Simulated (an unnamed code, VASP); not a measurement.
**Cross-check of GaSb between VASP and the unnamed code**

Aim: how closely do two programs agree when they are given the same cell, functional and k mesh? The cell is taken from a series of runs on this material, whose earlier steps may have relaxed, scaled, displaced or heated it; both programs get it as it stands.

Program: the unnamed code. Level of theory: plane waves, with VASP 6.6.1 beside it; LDA. Results are calculated unless marked as measured.

**1. Set-up**

The structure is tetragonal, space group I-4m2 (No. 119). Conventional cell: a = 4.149 Å, b = 4.149 Å, c = 6.213 Å, α = 90.00°, β = 90.00°, γ = 90.00°. Nearest to Ga lie 4 Sb at 2.59 Å. Sb has 4 Ga at 2.59 Å nearest. Farther neighbours are not listed.

**2. The unnamed code: zone-centre phonons, LDA, pair 1**

The unnamed code runs on its PAW soft_1 files.

Second derivatives magnify differences that forces hide, and they need a tight electronic threshold.

File input.yaml:

```yaml
crystal:
  lattice:
    - [0.0, 2.9336351525, 3.1064212859]
    - [2.9336351525, 0.0, 3.1064212859]
    - [2.9336351525, 2.9336351525, 0.0]
  atoms:
    - { symbol: Ga, position: [0.0, 0.0, 0.0] }
    - { symbol: Sb, position: [0.75, 0.75, 0.75] }
kpoints:
  mp_grid: { grid: [12, 12, 12] }
hamiltonian:
  xc: lda
  pseudopotentials: { kind: paw, paw: { folder: soft_1 }, xc_functional: pbe }
scf:
  occupations: { method: methfessel_paxton, width: 0.2 }
output:
  eigenvalues: true
phonons:
  method: dfpt
```

Command:

```
$ dft run input.yaml --threads 4 --pin off --max-ram 10240MiB --backend cpu --events-out ev --progress --plain --runs-dir out
```

Numbers of over 12 decimals in the logs are rounded to 6 here.

The log of the run:

```text
zone centre: on kpoints.mp_grid the ground state, and the responses unless they are solved on pairs of k-points, stand on 280 of the mesh's 1728 k-points, reduced under 4 symmetry operations, with k and −k counted as one. Each operation leaves every solved displacement unchanged or reverses it
Engine: dft, x86_64-unknown-linux-gnu
Pseudopotentials: kind: paw
Pseudopotential: Ga, paw, valence charge 13, recommended cutoff 420 eV (normal), soft_1/Ga.paw
Pseudopotential: Sb, paw, valence charge 15, recommended cutoff 420 eV (normal), soft_1/Sb.paw
Functional definition: SPW92
  exchange = slater_x
  correlation = pw_c
Crystal: 2 atoms, lattice volume = 53.469 Å³
Basis set: ecut = 420 eV, 1023 PW (Γ), exchange–correlation on 60×60×60 points (8 copies of the dense FFT grid, shifted against one another)
Bands: 18, of which v1, the nominal top of the filled ones, is band 14 counted from 1 (13 counted from 0)
Symmetry: 8 space group operations
k-points: 280 of 1728 (irreducible under 4 space group operations, time reversal used)
Non-local potential: Ga, projectors of the file, l = 0: 2, l = 1: 2, l = 2: 3, l = 3: 1
Non-local potential: Sb, projectors of the file, l = 0: 2, l = 1: 2, l = 2: 2, l = 3: 1
PAW form: soft (Blöchl's): semilocal exchange-correlation on the pseudo side does not see the compensation charge
PAW frozen core: Ga, regenerated for the run's functional, and the local potential with it (the file was generated under x = pbe(κ = 0.804, μ = 0.219515), c = pbe(β = 0.066725))
PAW frozen core: Sb, regenerated for the run's functional, and the local potential with it (the file was generated under x = pbe(κ = 0.804, μ = 0.219515), c = pbe(β = 0.066725))
PAW one-centre angular grid: Ga, 590 points (default); XC on 64 Gauss nodes
PAW one-centre angular grid: Sb, 590 points (default); XC on 64 Gauss nodes
Initial density: superposition of atomic densities (chi_scale 0.1, normalization cell, long waves kept (reshape's long-wave potential 0.00 eV rms))
Initial wavefunctions: pseudopotential atomic-orbital guess
Functional: x = slater, c = lda
SCF iter   1: F=—  HF=-10043.223961 eV  |F-HF|=—  |Δ(HF+E_count)|=         —  Δρ=3.25e-2  dr2=4.70e-1  ethr=3.10e-3  ⟨swp⟩=5.6  Hψ=25659  notcnv=0
preconditioner: auto → Kerker (q_TF=auto, 2.449 Å⁻¹)  [metal: Δε(μ)=0.091 eV  Ē_g=15.104 eV  σ=0.200 eV  W_gap=0.36  n_scr=14 (ndim 8)  ℏωp=21.5 eV  f_vac=0.001  D(μ)=0.02/eV (n_scr^D=0)]
SCF iter   2: F=—  HF=-10043.156878 eV  |F-HF|=—  |Δ(HF+E_count)|=   6.71e-2  S|Δr|=    0.00e0  Δρ=2.07e-2  dr2=2.22e-1  ethr=1.68e-3  ⟨swp⟩=1.0  Hψ=7292  notcnv=0
SCF iter   3: F=—  HF=-10043.094199 eV  |F-HF|=—  |Δ(HF+E_count)|=   6.27e-2  S|Δr|=    0.00e0  Δρ=3.76e-3  dr2=1.58e-2  ethr=7.93e-4  ⟨swp⟩=2.5  Hψ=6365  notcnv=0
SCF iter   4: F=—  HF=-10043.092432 eV  |F-HF|=—  |Δ(HF+E_count)|=   1.77e-3  S|Δr|=    0.00e0  Δρ=1.86e-3  dr2=3.88e-3  ethr=5.65e-5  ⟨swp⟩=2.0  Hψ=6752  notcnv=0
SCF iter   5: F=—  HF=-10043.092499 eV  |F-HF|=—  |Δ(HF+E_count)|=   6.65e-5  S|Δr|=    0.00e0  Δρ=1.77e-3  dr2=1.23e-3  ethr=1.39e-5  ⟨swp⟩=2.0  Hψ=7561  notcnv=0
SCF iter   6: F=—  HF=-10043.091567 eV  |F-HF|=—  |Δ(HF+E_count)|=   9.32e-4  S|Δr|=    0.00e0  Δρ=2.96e-4  dr2=2.73e-5  ethr=4.38e-6  ⟨swp⟩=2.0  Hψ=7538  notcnv=0
SCF iter   7: F=—  HF=-10043.091628 eV  |F-HF|=—  |Δ(HF+E_count)|=   6.08e-5  S|Δr|=    0.00e0  Δρ=1.01e-4  dr2=3.79e-6  ethr=9.76e-8  ⟨swp⟩=2.0  Hψ=7570  notcnv=0
SCF iter   8: F=—  HF=-10043.091629 eV  |F-HF|=—  |Δ(HF+E_count)|=   1.64e-6  S|Δr|=    0.00e0  Δρ=1.77e-5  dr2=9.77e-8  ethr=1.35e-8  ⟨swp⟩=2.7  Hψ=7527  notcnv=0
SCF iter   9: F=—  HF=-10043.091630 eV  |F-HF|=—  |Δ(HF+E_count)|=   5.35e-7  S|Δr|=    0.00e0  Δρ=5.20e-6  dr2=1.63e-8  ethr=3.49e-10  ⟨swp⟩=2.0  Hψ=7560  notcnv=0
SCF iter  10: F=—  HF=-10043.091630 eV  |F-HF|=—  |Δ(HF+E_count)|=   1.22e-8  S|Δr|=    0.00e0  Δρ=1.27e-6  dr2=1.72e-9  ethr=5.81e-11  ⟨swp⟩=3.0  Hψ=8989  notcnv=0
SCF iter  11: F=—  HF=-10043.091630 eV  |F-HF|=—  |Δ(HF+E_count)|=  4.18e-10  S|Δr|=    0.00e0  Δρ=5.39e-7  dr2=2.80e-10  ethr=6.16e-12  ⟨swp⟩=2.6  Hψ=9094  notcnv=0
SCF iter  12: F=—  HF=-10043.091630 eV  |F-HF|=—  |Δ(HF+E_count)|=  4.00e-11  S|Δr|=    0.00e0  Δρ=2.15e-7  dr2=3.70e-11  ethr=1.00e-12  ⟨swp⟩=2.1  Hψ=8485  notcnv=0
SCF iter  13: F=-10043.091630 eV  HF=-10043.091630 eV  |F-HF|=1.82e-12  |Δ(HF+E_count)|=  9.09e-12  S|Δr|=    0.00e0  Δρ=5.93e-8  dr2=1.46e-12  ethr=1.00e-12  ⟨swp⟩=6.0  Hψ=23000  notcnv=0
SCF 1 converged in 13 iterations: F = -10043.091630 eV  dr2 = 1.46e-12
  greatest PAW one-centre occupation: 0.996 electrons in one spin orbital (limit 2), on the Sb atom at site 1 (counted from 0), in its partial waves of l = 2
DFPT response loops at Γ: preconditioner auto → Kerker (q_TF=auto, 2.449 Å⁻¹) (partly filled bands, converged f_vac=0.054); β = 1.00, the filter's whole step (`scf.mixing.beta` (0.50) is not read by the response loops under this deck's `scf.mixing.preconditioner`; to damp them name `kerker` or `kerker_dos`, under which they read `scf.mixing.beta`, and type it under 1.00, their step now; both keys bind the ground state too); Broyden in place of MSR1
SCF converged after 13 iterations
Stability not checked: this state was not tested for a lower state beside it, because cold or Methfessel-Paxton smearing, or corrected tetrahedra, fill the levels in a way that the test cannot read (fill_not_monotonic; see scf.lower_state_search)
Free energy (F): -10043.091630 eV
Harris-Foulkes:  -10043.091630 eV  (|F-HF|=1.82e-12)
Internal energy: -10043.092043 eV  (E = F + TS)
E sigma→0 (E₀):  -10043.091733 eV
Entropy (-TS):   0.000413 eV (0.207 meV/atom)
Fermi energy:    8.644523 eV
Step filling:    the computed levels leave a gap of 0.1685 eV = 0.8 smearing widths at the electron count; against every level under it full and every level over it empty, smearing changes F+E_penalty+E_count by +0.163 meV and its σ→0 estimate by +0.059 meV
--- Per-component energies (eV) ---
  E_band       = -245.755021
  E_kinetic    = 278.779260
  E_local      = -3294.032756  (includes V_loc(G=0)·N_el)
  E_nonlocal   = 303.355245
  E_hartree    = 1693.017198
  E_xc         = -162.002372
  E_vxc        = -148.241466  (∫ρ·V_xc dr)
  E_paw        = -6311.880117  (= ΣΔE_a)
  E_vpaw       = -771.649599  (= ΣTr[D̂ρ^β])
  E_aug_tail   = -0.000099  (compensation charges beyond the density's cutoff)
  E_ewald      = -2552.615695
  E_core_change = 2.287292  (= ΣΔE_core)
  E_smearing   = 0.000413  (= −TS)
  E_closure    = 0.000000  (closes the sum)
  Σ components = -10043.091630   (vs F -10043.091630, Δ=0.00e0)
--- Band table (eV; the first three rows and the last of 280) ---
  k-point 0: bands = [... 10 lower, -3.5986, 8.1668, 8.5486, 8.5486, 8.7171, 11.1428, 11.1428, 11.3141]
  k-point 1: bands = [... 10 lower, -3.5210, 7.1205, 8.1596, 8.4205, 9.4892, 11.3150, 11.3321, 11.6114]
  k-point 2: bands = [... 10 lower, -3.2926, 5.6352, 7.8194, 8.1378, 9.5186, 11.7503, 11.7564, 12.5563]
  k-point 279: bands = [... 10 lower, -1.0510, 1.0785, 5.8648, 5.8648, 9.5050, 9.7364, 17.4741, 17.4741]
--- Phonons (Γ-DFPT): 4 representative perturbations + reference, on 280 of 1728 k-points (Σ response iterations 12) ---
  k mesh reduced under 4 symmetry operations, with k and −k counted as one. Each operation leaves every solved displacement unchanged or reverses it
  ASR residual: 5.452e-5 → 0.000e0 eV/Å²; symmetrization residual: 8.617e-6 eV/Å²
  ASR residual per site (eV/Å²): 5.45e-5 1.88e-5
  Γ frequencies (cm⁻¹): 0.00 0.00 0.00 233.40 233.40 236.17
  non-analytic LO–TO correction: not included (Born effective charges unavailable; polar crystals: no LO–TO splitting at Γ)
```

The job ended after 98 s (4 threads of Intel Xeon at 2.50GHz (Skylake/Cascade Lake), shared host; peak memory 1.1 GiB).

The column dr2 measures how far the density is from self-consistency, as an energy; F and HF (Harris–Foulkes) agree once it is small.

[end of part 1 of 3]

[Lines on the potential files, build, host, timing and source positions are cut from VASP's logs without a mark.]

[Logs are printed without paths, hosts, clocks, repeated set-up lines and the standing remarks that a program may print on its own settings, such as how far it seeks lower states.]

[Hosts, paths, dates, database ids (printed as entryN), source tags and the programs' standing remarks are cut or masked in the printed files.]

[VASP runs that did not converge can be left out without a line of their own.]
